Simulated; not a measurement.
# YCuTe2: ab initio molecular dynamics

Aim: for YCuTe2, run short molecular dynamics at set temperatures.

Program: an electronic-structure code. Level of theory: DFT PBE, scalar-relativistic, plane waves, PAW. These are calculated values, not measurements.

## Step 1: The starting structure

Symmetry: P3m1, No. 156, trigonal system. Conventional cell: a = 4.358 Å, b = 4.358 Å, c = 6.901 Å, α = 90.00°, β = 90.00°, γ = 120.00°. Y (site symmetry 3m) is surrounded by 6 Te at 3.03 to 3.15 Å. Cu (site symmetry 3m) has 4 Te at 2.61 to 2.62 Å as nearest neighbours. Te (site symmetry 3m) has 1 Cu at 2.62 Å and 3 Y at 3.03 Å as nearest neighbours. Te (site symmetry 3m) has 3 Cu at 2.61 Å and 3 Y at 3.15 Å as nearest neighbours.

As a file:

```xyz
4
Lattice="4.3582 0.0000 0.0000 -2.1791 3.7743 0.0000 0.0000 0.0000 6.9006" Properties=species:S:1:pos:R:3 pbc="T T T"
Y     0.0000    0.0000    6.8354
Cu    0.0000    2.5162    2.5210
Te    0.0000    2.5162    5.1419
Te    2.1791    1.2581    1.8285
```

Source of the structure: the Materials Project (structure only).

## Step 2: Probe: one point at the start

File input.yaml:

```yaml
crystal:
  lattice:
    - [4.3582038141, 0.0, 0.0]
    - [-2.1791019071, 3.7743152179, 0.0]
    - [0.0, 0.0, 6.9005690017]
  atoms:
    - { symbol: "Y", position: [0.0, 0.0, 0.990561] }
    - { symbol: Cu, position: [0.33333333, 0.66666667, 0.365326] }
    - { symbol: Te, position: [0.33333333, 0.66666667, 0.745139] }
    - { symbol: Te, position: [0.66666667, 0.33333333, 0.264974] }
basis:
  ecutwfc: 420
kpoints:
  mp_grid: { grid: [6, 6, 4] }
hamiltonian:
  xc: pbe
scf:
  occupations: { method: gaussian, width: 0.1 }
output:
  forces: true
  stress: true
  eigenvalues: true
```

Started as:

```sh
$ dft run input.yaml --threads 4 --pin off --max-ram 5120MiB --backend cpu --events-out ev --progress --plain --runs-dir out
```

The log of the run:

```text
Warning: RAYON_NUM_THREADS=4 ignored (pool sized by the plan → 4); use --threads N
Engine: dft, aarch64-unknown-linux-gnu
Pseudopotentials: kind: paw
Pseudopotential: Y, paw, valence charge 11, recommended cutoff 420 eV (normal), Y.paw
Pseudopotential: Cu, paw, valence charge 19, recommended cutoff 420 eV (normal), Cu.paw
Pseudopotential: Te, paw, valence charge 16, recommended cutoff 420 eV (normal), Te.paw
Functional definition: PBE
  parameter kappa = 0.804
  parameter beta = 0.06672455060314922
  exchange = pbe_x(kappa = kappa, mu = beta*pi^2/3)
  correlation = pbe_c(beta = beta)
Crystal: 4 atoms, lattice volume = 113.509 Å³
Basis set: ecut = 420 eV, 2249 PW (Γ), exchange–correlation on 60×60×96 points (8 copies of the dense FFT grid, shifted against one another)
Bands: 38, of which v1, the nominal top of the filled ones, is band 31 counted from 1 (30 counted from 0)
Symmetry: 6 space group operations
Space group: P3m1 (ITA 156), of the structure as read, at distance tolerance 4.8e-5 Å
k-points: 24 of 144 (time reversal used)
Non-local potential: Y, projectors of the file, l = 0: 3, l = 1: 2, l = 2: 2, l = 3: 1
Non-local potential: Cu, projectors of the file, l = 0: 3, l = 1: 2, l = 2: 3, l = 3: 1
Non-local potential: Te, projectors of the file, l = 0: 2, l = 1: 2, l = 2: 2, l = 3: 2
PAW form: soft (Blöchl's): semilocal exchange-correlation on the pseudo side does not see the compensation charge
PAW one-centre angular grid: Y, 590 points (default); XC on 64 Gauss nodes
PAW one-centre angular grid: Cu, 590 points (default); XC on 64 Gauss nodes
PAW one-centre angular grid: Te, 590 points (default); XC on 64 Gauss nodes
Initial density: superposition of atomic densities (neutral atoms: chi_scale 0, normalization atom), corrected by the library's trained network
Initial wavefunctions: pseudopotential atomic-orbital guess
Functional: x = pbe(κ = 0.804, μ = 0.2195149727645171), c = pbe(β = 0.06672455060314922)
SCF iter   1: F=—  HF=-24437.340047 eV  |F-HF|=—  |Δ(HF+E_count)|=         —  Δρ=9.46e-4  dr2=8.17e-4  ethr=1.77e-3  ⟨swp⟩=6.3  Hψ=3669  notcnv=0
preconditioner: auto → Resta (q_TF=auto, 2.467 Å⁻¹)  ε∞=7.4  [insulator: Δε(μ)=0.581 eV  Ē_g=7.024 eV  σ=0.100 eV  W_gap=1.00  n_scr=22 (ndim 8)  ℏωp=17.8 eV  f_vac=0.059  D(μ)=0.00/eV (n_scr^D=0)  ε∞_Penn≈7.4]
SCF iter   2: F=—  HF=-24437.340586 eV  |F-HF|=—  |Δ(HF+E_count)|=   5.39e-4  Δρ=5.92e-4  dr2=2.80e-4  ethr=1.32e-6  ⟨swp⟩=3.0  Hψ=1947  notcnv=0
SCF iter   3: F=—  HF=-24437.340893 eV  |F-HF|=—  |Δ(HF+E_count)|=   3.07e-4  Δρ=6.91e-4  dr2=3.62e-4  ethr=4.51e-7  ⟨swp⟩=2.0  Hψ=1617  notcnv=0
automatic band count: iteration 3 solves 37 bands in place of 38: the levels show a gap, and the empty bands left out lie too high to hold charge; the band table lists the bands solved (type scf.n_extra_bands for more)
SCF iter   4: F=—  HF=-24437.340846 eV  |F-HF|=—  |Δ(HF+E_count)|=   4.71e-5  Δρ=2.59e-4  dr2=5.36e-5  ethr=4.51e-7  ⟨swp⟩=2.0  Hψ=1617  notcnv=0
SCF iter   5: F=—  HF=-24437.340843 eV  |F-HF|=—  |Δ(HF+E_count)|=   2.17e-6  Δρ=4.52e-5  dr2=3.00e-6  ethr=8.65e-8  ⟨swp⟩=2.0  Hψ=1119  notcnv=0
SCF iter   6: F=—  HF=-24437.340845 eV  |F-HF|=—  |Δ(HF+E_count)|=   1.91e-6  Δρ=1.48e-5  dr2=3.79e-7  ethr=4.84e-9  ⟨swp⟩=2.0  Hψ=1156  notcnv=0
SCF iter   7: F=—  HF=-24437.340846 eV  |F-HF|=—  |Δ(HF+E_count)|=   2.23e-7  Δρ=1.03e-5  dr2=1.02e-7  ethr=1.61e-10  ⟨swp⟩=7.0  Hψ=3869  notcnv=0
SCF iter   8: F=-24437.340846 eV  HF=-24437.340846 eV  |F-HF|=1.87e-9  |Δ(HF+E_count)|=   2.95e-8  Δρ=9.69e-7  dr2=2.03e-9  ethr=1.61e-10  ⟨swp⟩=4.3  Hψ=2837  notcnv=0
SCF 1 converged in 8 iterations: F = -24437.340846 eV  dr2 = 2.03e-9
SCF converged after 8 iterations
Free energy (F): -24437.340846 eV
Harris-Foulkes:  -24437.340846 eV  (|F-HF|=1.87e-9)
Internal energy: -24437.340845 eV  (E = F + TS)
E sigma→0 (E₀):  -24437.340845 eV
Entropy (-TS):   -0.000000 eV (-0.000 meV/atom)
Fermi energy:    9.806354 eV
--- Per-component energies (eV) ---
  E_band       = -1113.875208
  E_kinetic    = 966.724130
  E_local      = -9360.447575  (includes V_loc(G=0)·N_el)
  E_nonlocal   = -171.827082
  E_hartree    = 4627.704346
  E_xc         = -511.115503
  E_vxc        = -522.561364  (∫ρ·V_xc dr)
  E_paw        = -13821.836078  (= ΣΔE_a)
  E_vpaw       = -1281.172067  (= ΣTr[D̂ρ^β])
  E_aug_tail   = -0.000061  (compensation charges beyond the density's cutoff)
  E_ewald      = -6166.543021
  E_smearing   = -0.000000  (= −TS)
  E_closure    = 0.000000  (closes the sum)
  Σ components = -24437.340846   (vs F -24437.340846, Δ=0.00e0)
--- Forces (eV/Å), atoms counted from 1 ---
  atom   1  Y     -0.00000000    -0.00000000     0.00965876
  atom   2  Cu     0.00000000    -0.00000000    -0.03734832
  atom   3  Te     0.00000000    -0.00000000    -0.01357725
  atom   4  Te     0.00000000     0.00000000     0.04124072
  max |Σ_I F_I| component: 2.61e-5 eV/Å
--- Stress (GPa, compression-positive) ---
        0.311313       0.000000      -0.000000
        0.000000       0.311313       0.000000
       -0.000000       0.000000       0.376982
  P = ⅓ Tr σ = 0.3332 GPa (3.332 kbar)
--- Band table (eV; the first three rows and the last of 24) ---
  k-point 0: bands = ["-102.7992", "-60.2064", "-60.2064", "-60.1716", "-33.7586", "-27.4336", "-27.4336", "-27.3848", "-27.3848", "-27.3681", "-26.6381", "-26.6260", "-26.6260", "-26.5870", "-26.5870", "-13.7831", "-13.7077", "-13.7077", "-2.6268", "-1.1293", "4.6140", "5.7209", "5.7209", "6.5388", "6.8721", "6.8721", "7.8039", "7.8039", "9.5035", "9.5035", "9.5242", "10.7806", "11.0246", "11.0246", "11.0342", "12.4137", "12.4137"]
  k-point 1: bands = ["-102.7992", "-60.2064", "-60.2064", "-60.1716", "-33.7586", "-27.4336", "-27.4336", "-27.3848", "-27.3848", "-27.3681", "-26.6381", "-26.6260", "-26.6260", "-26.5870", "-26.5870", "-13.7833", "-13.7077", "-13.7077", "-2.5574", "-1.2585", "4.9511", "5.7195", "5.7195", "6.4784", "6.8597", "6.8597", "7.9220", "7.9220", "8.6380", "9.2487", "9.2487", "10.7343", "10.9964", "10.9964", "11.8185", "12.8369", "12.8369"]
  k-point 2: bands = ["-102.7991", "-60.2064", "-60.2064", "-60.1716", "-33.7586", "-27.4336", "-27.4336", "-27.3848", "-27.3848", "-27.3680", "-26.6381", "-26.6260", "-26.6260", "-26.5870", "-26.5870", "-13.7834", "-13.7077", "-13.7077", "-2.4742", "-1.3986", "5.4374", "5.7182", "5.7182", "6.3034", "6.8481", "6.8481", "7.9941", "8.0822", "8.0822", "8.9740", "8.9740", "10.7113", "10.9688", "10.9688", "12.3394", "13.4003", "13.4003"]
  k-point 23: bands = ["-102.7992", "-60.2064", "-60.2064", "-60.1716", "-33.7553", "-27.4329", "-27.4328", "-27.3852", "-27.3848", "-27.3672", "-26.6373", "-26.6264", "-26.6255", "-26.5861", "-26.5860", "-13.7671", "-13.7615", "-13.7576", "-1.7938", "-0.9148", "4.2345", "5.1109", "5.8399", "6.2457", "6.6858", "6.8106", "6.8765", "7.1944", "7.5050", "7.9042", "8.0643", "11.0945", "11.6123", "11.8309", "13.0450", "13.8923", "14.5212"]
```

Wall time 3.1 s (4 threads of Arm Neoverse V1, shared host); peak memory 0.44 GiB.

The cell is taken as given, not relaxed at this level.

[end of part 1 of 2]
